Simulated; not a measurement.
## ZrO₂: Electric field gradients

The cell is a Materials Project structure (computed, not necessarily an observed phase), atoms as given.

Space group Pnma (No. 62); a = 7.6661, b = 3.4478, c = 5.4258 Å.

```
site  Wyckoff  site symmetry       x       y       z
  Zr       4c            .m.  0.8304  0.2500  0.1440
  O5       4c            .m.  0.1100  0.2500  0.1084
  O6       4c            .m.  0.3566  0.7500  0.1309
```

One atom of each set is listed.

Level of theory: DFT, r2SCAN, plane waves and PAW (field gradients read without the response of the frozen cores, which leaves them typically 4 to 6 % off), scalar-relativistic, 500 eV cutoff, Γ-centred 3×6×4 k-points, Fermi–Dirac smearing 0.02 eV.

C_Q = eQV_zz/h, which is 24.18 MHz for Q = 1 b and V_zz = 10²¹ V/m²; η = (V_xx − V_yy)/V_zz.

91Zr: I = 5/2, Q = -176.0 mb; 17O: I = 5/2, Q = -25.58 mb. Quadrupole moments are those of Pyykkö's year-2017 table.

(1) Give the quadrupolar parameters of the distinct sites.

## Answers

(1) 

| site | atoms | first shell | V_xx, V_yy, V_zz (10²¹ V/m²) | η | C_Q (MHz) |
| --- | --- | --- | --- | --- | --- |
| Zr | 4 | 7 O at 2.07–2.25 Å | 0.60, 0.80, -1.40 | 0.14 | 5.94 |
| O5 | 4 | 4 Zr at 2.15–2.25 Å | -0.23, -1.14, 1.37 | 0.67 | -0.847 |
| O6 | 4 | 3 Zr at 2.07–2.12 Å | 0.63, 0.94, -1.57 | 0.20 | 0.969 |

Without spin–orbit coupling (the program notes it for Zr) the gradients can shift by some per cent, and by up to a factor of two, as the program warns.

The run took 15 s of wall time (15 s of CPU time) and 0.81 GiB at its peak, on 1 thread of Intel Xeon 6975P-C (Granite Rapids) (x86_64; 16 cores open to the job, memory cap 3.0 GiB, no GPU), a shared host with a load of 0.1 a core.
